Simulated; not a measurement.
Compressing PdF₂: a fit and a missing row

PdF₂, P4_2/mnm, a = 4.914 Å, c = 3.516 Å. The program: PBE, PAW, 420 eV, Γ-centred 8×8×10 mesh on 6 atoms, Gaussian smearing 0.10 eV; no spin polarisation. Shape and atoms are relaxed at each volume; pressure is positive in compression.

```
V (Å³/atom) P (GPa)
     12.454    14.35
     12.878     9.90
     13.303        ?
     13.727     2.86
     14.152     0.00
     14.577    -2.49
```

**Question.** Take V0 = 14.152 Å³/atom, fit the third-order Birch–Murnaghan form to the other rows, and predict the missing pressure.

**Answer.** With the Eulerian strain f = ½[(V0/V)^(2/3) − 1] and y = P/[3f(1 + 2f)^(5/2)], the form is the line y = B0 + 1.5 B0 (B0′ − 4) f. Rows (f, y): 0.04447, 86.9; 0.03246, 86.9; 0.01027, 88.2; -0.00977, 89.3. Means f = 0.01936, y = 87.825; Σ(Δf)² = 0.001733, ΣΔfΔy = -0.08172; the slope is their ratio. y = 88.74 − 47.15 f GPa, so B0 = 88.7 GPa and B0′ = 4 + 2 × (-47.15)/(3 × 88.74) = 3.65. At V = 13.303, f = 0.02105, y = 87.75 and P = 6.14 GPa. The run gave 6.13 GPa, so the fit is 0.01 GPa too high, within the rms miss on the fitted rows (0.03 GPa).

Spin polarisation was left out, and a magnetic state may lie lower.

Wall time of the runs with 6 atoms in the input, where recorded: PBE cell relaxation, 50 s on 4 threads of Arm Neoverse V1; PBE fixed-volume relaxation (5 runs), 84 s to 2 min each on one thread of Arm Neoverse V2. This isn't a like-for-like benchmark. The hosts were shared, so the times are rough. The program was a development build.
